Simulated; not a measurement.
Turn this script for the Python package of the program (0.2.0) into the input file that the command-line program reads.

`scf_taalo4.py`:
```python
"""Single point of TaAlO4."""

import dft as az
from ase.data import atomic_numbers
import spglib

SETTINGS = {
    "k_length": 14,
}


def main() -> None:
    crystal = (
        az.Lattice.from_parameters(6.448712, 6.559978, 3.013948, alpha=90, beta=90, gamma=90)
        .space_group(65, hermann_mauguin="Cmmm")
        .atom("Ta", (0.0, 0.0, 0.0))
        .atom("Al", (0.5, 0.0, 0.5))
        .atom("O", (0.691802, 0.0, 0.0))
        .atom("O", (0.5, 0.701563, 0.5))
        .primitive()
    )

    # settings of the run
    model = (
        crystal.calculation()
        .functional(az.Functional.PBESOL)
        .occupations(az.OccupationsMethod.FIXED)
        .kpoints(length=SETTINGS["k_length"])
        .compute(bader_charges=True, band_table=True)
    )
    history = []
    out = model.session().plan().execute(on_event=lambda event: history.append(event["data"]["dr2_ev"]) if event["event"] == "scf_iter" else None)
    data = out.report
    print("density residual by iteration (eV):", " ".join(f"{value:.1e}" for value in history[:40]))

    n_atoms = len(data["lattice"]["sites"])
    print("F =", round(data["free_energy_ev"], 4), "eV for", n_atoms, "atoms")
    print("E(sigma -> 0) =", round(data["energy_sigma0_ev"], 4), "eV, TS =", round(data["entropy_ts_ev"], 5), "eV")
    print("closed by", data["closed_by"], "after", data["n_iterations"], "iterations")

    charges = out.bader_charges()
    for atom in charges.atoms:
        print(f"Bader charge {atom.symbol:2s} {atom.partial_charge_e:+.3f} e")

    spg_cell = (out.lattice.cell_ang, [s.position_frac for s in out.lattice.sites], [atomic_numbers[s.symbol] for s in out.lattice.sites])
    # the group found depends on the tolerance
    found = spglib.get_symmetry_dataset(spg_cell, symprec=1e-3)
    print(found.international, found.number, "point group", found.pointgroup)
    for site, letter, group in zip(out.lattice.sites, found.wyckoffs, found.site_symmetry_symbols):
        print(f"  {site.symbol:2s} Wyckoff {letter}  site symmetry {group}")

    # accept the result only where the loop met its thresholds and nothing is doubted
    problems = list(data["published_state_doubts"])
    if not data["converged"] or data.get("closed_by") != "deck_thresholds":
        problems.append("loop closed by " + str(data.get("closed_by")))
    print("accepted" if not problems else f"check before use: {problems}")

    gap = None if "band_edges_ev" not in data else data["band_edges_ev"][1] - data["band_edges_ev"][0]
    print("gap on the k mesh:", "withheld (metal, or smearing too wide to tell)" if gap is None else f"{gap:.3f} eV")
    print("lowest empty less highest filled band, by band count:", round(data["gap_by_band_count_ev"], 3), "eV")


if __name__ == "__main__":
    main()
```

Running `python scf_taalo4.py` prints:
```text
DeckWarning: basis.ecutwfc = 420 eV, auto-derived from the records' recommended cutoffs: set by Ta (normal level)
density residual by iteration (eV): 1.3e-01 1.3e-02 3.2e-03 6.5e-04 7.9e-05 1.8e-06 4.7e-08
F = -12581.8053 eV for 6 atoms
E(sigma -> 0) = -12581.8053 eV, TS = 0.0 eV
closed by deck_thresholds after 7 iterations
Bader charge Ta +2.901 e
Bader charge Al +2.548 e
Bader charge O  -1.434 e
Bader charge O  -1.434 e
Bader charge O  -1.290 e
Bader charge O  -1.290 e
Cmmm 65 point group mmm
  Ta Wyckoff a  site symmetry mmm
  Al Wyckoff c  site symmetry mmm
  O  Wyckoff g  site symmetry 2mm
  O  Wyckoff g  site symmetry 2mm
  O  Wyckoff j  site symmetry m2m
  O  Wyckoff j  site symmetry m2m
accepted
gap on the k mesh: 1.780 eV
lowest empty less highest filled band, by band count: 1.78 eV
```
(Warnings from the package without file and line.)

`input.yaml`:
```yaml
crystal:
  lattice: { a: 6.448712, b: 6.559978, c: 3.013948, alpha: 90.0, beta: 90.0, gamma: 90.0 }
  space_group: 65
  setting: { hermann_mauguin: Cmmm }
  atoms:
    - { symbol: Ta, position: [0.0, 0.0, 0.0] }
    - { symbol: Al, position: [0.5, 0.0, 0.5] }
    - { symbol: O, position: [0.691802, 0.0, 0.0] }
    - { symbol: O, position: [0.5, 0.701563, 0.5] }
  reduce_to_primitive: true
kpoints:
  mp_grid: { grid: [3, 3, 5] }
hamiltonian:
  xc: pbesol
scf:
  occupations: { method: fixed }
output:
  bader: true
  eigenvalues: true
```

The program run on that file:
```console
$ dft run input.yaml --threads 1 --pin off --max-ram 3072MiB --backend cpu --events-out ev --progress --plain --runs-dir out
crystal.space_group: 65 is read as Cmmm: the typed cell holds Ta2Al2O8 (Ta 2a, Al 2c, O 4g, O 4j). Least distances (Å): Ta–Ta 3.014, Ta–Al 3.559, Ta–O 1.987, Al–Al 3.014, Al–O 1.950, O–O 2.474
crystal.space_group generates its sites in this order, which a site index counts, at these fractional coordinates of the primitive cell where crystal.reduce_to_primitive is true, and else of the cell that is read (crystal.supercell repeats the list replica by replica, and crystal.defects acts on that): 0: Ta [0.000000, 0.000000, 0.000000]; 1: Al [0.500000, 0.500000, 0.500000]; 2: O [0.691802, 0.691802, 0.000000]; 3: O [0.308198, 0.308198, 0.000000]; 4: O [0.798437, 0.201563, 0.500000]; 5: O [0.201563, 0.798437, 0.500000];
Engine: dft, aarch64-unknown-linux-gnu
Pseudopotentials: kind: paw
Pseudopotential: Ta, paw, valence charge 13, recommended cutoff 420 eV (normal), Ta.paw
Pseudopotential: Al, paw, valence charge 3, recommended cutoff 420 eV (normal), Al.paw
Pseudopotential: O, paw, valence charge 6, recommended cutoff 420 eV (normal), O.paw
Functional definition: PBEsol
  exchange = pbesol_x
  correlation = pbesol_c
Crystal: 6 atoms, lattice volume = 63.750 Å³
Basis set: ecut = 420 eV, 1223 PW (Γ)
Bands: 26, of which v1, the nominal top of the filled ones, is band 20 counted from 1 (19 counted from 0)
Symmetry: 8 space group operations
Space group: Cmmm (ITA 65), of the structure as read, at distance tolerance 4.0e-5 Å
k-points: 12 of 45
Non-local potential: Ta, projectors of the file, l = 0: 3, l = 1: 2, l = 2: 2, l = 3: 1
Non-local potential: Al, projectors of the file, l = 0: 2, l = 1: 2, l = 2: 1
Non-local potential: O, projectors of the file, l = 0: 2, l = 1: 2, l = 2: 1
PAW form: soft (Blöchl's): semilocal exchange-correlation on the pseudo side does not see the compensation charge
PAW frozen core: Ta, regenerated for the run's functional, and the local potential with it (the file was generated under x = pbe(κ = 0.804, μ = 0.2195149727645171), c = pbe(β = 0.06672455060314922))
PAW frozen core: Al, regenerated for the run's functional, and the local potential with it (the file was generated under x = pbe(κ = 0.804, μ = 0.2195149727645171), c = pbe(β = 0.06672455060314922))
PAW frozen core: O, regenerated for the run's functional, and the local potential with it (the file was generated under x = pbe(κ = 0.804, μ = 0.2195149727645171), c = pbe(β = 0.06672455060314922))
PAW one-centre angular grid: Ta, 590 points (default); XC on 64 Gauss nodes
PAW one-centre angular grid: Al, 110 points (default); XC on 64 Gauss nodes
PAW one-centre angular grid: O, 110 points (default); XC on 64 Gauss nodes
Initial density: superposition of atomic densities (neutral atoms: chi_scale 0, normalization atom), corrected by the library's trained network
Initial wavefunctions: pseudopotential atomic-orbital guess
Functional: x = pbesol(κ = 0.804, μ = 0.12345679012345678), c = pbesol(β = 0.046)
SCF iter   1: F=—  HF=-12581.841390 eV  |F-HF|=—  |Δ(HF+E_count)|=         —  Δρ=1.61e-2  dr2=1.27e-1  ethr=1.77e-3  ⟨swp⟩=4.8  Hψ=1301  notcnv=0  defer=42
preconditioner: auto → Resta (q_TF=auto, 2.524 Å⁻¹)  ε∞=5.2  [insulator: Δε(μ)=1.709 eV  Ē_g=12.862 eV  n_scr=18 (ndim 8)  ℏωp=26.3 eV  f_vac=0.000  ε∞_Penn≈5.2]
SCF iter   2: F=—  HF=-12581.808737 eV  |F-HF|=—  |Δ(HF+E_count)|=   3.27e-2  Δρ=4.38e-3  dr2=1.32e-2  ethr=3.17e-4  ⟨swp⟩=2.2  Hψ=543  notcnv=0  defer=48
SCF iter   3: F=—  HF=-12581.806105 eV  |F-HF|=—  |Δ(HF+E_count)|=   2.63e-3  Δρ=2.24e-3  dr2=3.24e-3  ethr=3.31e-5  ⟨swp⟩=2.1  Hψ=429  notcnv=0  defer=36
automatic band count: iteration 3 solves 25 bands in place of 26: the levels show a gap, and the empty bands left out lie too high to hold charge; the band table lists the bands solved (type scf.n_extra_bands for more)
SCF iter   4: F=—  HF=-12581.805440 eV  |F-HF|=—  |Δ(HF+E_count)|=   6.66e-4  Δρ=1.07e-3  dr2=6.50e-4  ethr=8.10e-6  ⟨swp⟩=3.0  Hψ=491  notcnv=0  defer=36
SCF iter   5: F=—  HF=-12581.805284 eV  |F-HF|=—  |Δ(HF+E_count)|=   1.56e-4  Δρ=3.13e-4  dr2=7.85e-5  ethr=1.62e-6  ⟨swp⟩=2.1  Hψ=474  notcnv=0  defer=36
SCF iter   6: F=—  HF=-12581.805273 eV  |F-HF|=—  |Δ(HF+E_count)|=   1.12e-5  Δρ=5.38e-5  dr2=1.77e-6  ethr=1.96e-7  ⟨swp⟩=2.0  Hψ=425  notcnv=0  defer=11
SCF iter   7: F=-12581.805274 eV  HF=-12581.805274 eV  |F-HF|=9.45e-9  |Δ(HF+E_count)|=   8.00e-7  Δρ=8.78e-6  dr2=4.69e-8  ethr=2.50e-10  ⟨swp⟩=7.5  Hψ=1194  notcnv=0
SCF 1 converged in 7 iterations: F = -12581.805274 eV  dr2 = 4.69e-8
  greatest PAW one-centre occupation: 1.000 electrons in one spin orbital (limit 2), on the Ta atom at site 0 (counted from 0), in its partial waves of l = 0
SCF converged after 7 iterations
Free energy (F): -12581.805274 eV
Harris-Foulkes:  -12581.805274 eV  (|F-HF|=9.45e-9)
Internal energy: -12581.805274 eV  (E = F + TS)
E sigma→0 (E₀):  -12581.805274 eV
Fermi energy:    8.911398 eV
--- Per-component energies (eV) ---
  E_band       = -204.075055
  E_kinetic    = 1089.434513
  E_local      = -2272.566028  (includes V_loc(G=0)·N_el)
  E_nonlocal   = 217.929533
  E_hartree    = 814.944256
  E_xc         = -547.624570
  E_vxc        = -606.832513  (∫ρ·V_xc dr)
  E_paw        = -9336.936822  (= ΣΔE_a)
  E_vpaw       = -261.937376  (= ΣTr[D̂ρ^β])
  E_aug_tail   = 0.009772  (compensation charges beyond the density's cutoff)
  E_ewald      = -2547.369865
  E_core_change = 0.373937  (= ΣΔE_core)
  E_smearing   = -0.000000  (= −TS)
  E_closure    = 0.000000  (closes the sum)
  Σ components = -12581.805274   (vs F -12581.805274, Δ=0.00e0)
--- Band table (eV; the first three rows and the last of 12) ---
  k-point 0: bands = ["-59.1732", "-25.8043", "-25.6018", "-25.5734", "-10.0380", "-8.2745", "-8.0789", "-7.2675", "1.7240", "3.7294", "3.7472", "3.9069", "4.8880", "6.0538", "6.3062", "6.8386", "7.6738", "8.3852", "8.4298", "8.9114", "10.6918", "12.9828", "13.7082", "14.4295", "17.1642"]
  k-point 1: bands = ["-59.1627", "-25.8259", "-25.7517", "-25.5826", "-9.5675", "-8.4218", "-8.1337", "-7.1666", "2.2963", "3.5791", "3.7510", "4.2074", "5.1731", "5.4079", "5.9187", "6.3286", "6.6546", "8.0274", "8.2313", "8.5069", "11.7996", "13.0932", "13.3731", "15.9213", "16.7697"]
  k-point 2: bands = ["-59.1456", "-26.2103", "-25.6646", "-25.5515", "-8.9538", "-8.6446", "-8.0685", "-6.9928", "2.9915", "3.2967", "4.0571", "4.1782", "4.4396", "5.4854", "5.4919", "5.8968", "6.4269", "7.1873", "7.9027", "7.9459", "13.0262", "13.0945", "13.3002", "16.9170", "17.2696"]
  k-point 11: bands = ["-59.1456", "-26.2092", "-25.6669", "-25.5543", "-9.0998", "-8.2724", "-8.1853", "-7.0671", "2.6751", "3.1987", "3.2169", "3.7010", "4.3545", "5.6532", "6.3287", "6.7587", "7.0690", "7.8378", "7.9677", "7.9792", "12.4392", "12.7410", "13.1716", "16.7639", "17.6693"]
--- Bader charges: 6 sites ---
  site symbol  charge [e]  shift [e]
     0     Ta      2.9012     0.0058
     1     Al      2.5476     0.0015
     2      O     -1.4340     0.0006
     3      O     -1.4340     0.0006
     4      O     -1.2904     0.0016
     5      O     -1.2904     0.0016
  estimated error of the sums over rays = 3.2e-4 e
```

Caveats:
- Absolute energies stand on the zero of these potentials, so only differences at equal settings mean something. 
- No spin polarisation was allowed.
- Along an axis with an odd division the mesh misses the point at one half; a gap read on a finite mesh is an upper bound on this functional's gap.
- Semilocal gaps usually lie well under measured ones.
- This cell is a computed structure, which may not be the phase found in nature.
- Gaps and levels are Kohn-Sham values on a finite set of k-points, without spin-orbit coupling.
- Run time: 55 s on 1 thread of Arm Neoverse V1, on a shared host, peak memory 0.36 GiB.

(Lines on the test bed's own set-up are left out of the output.)
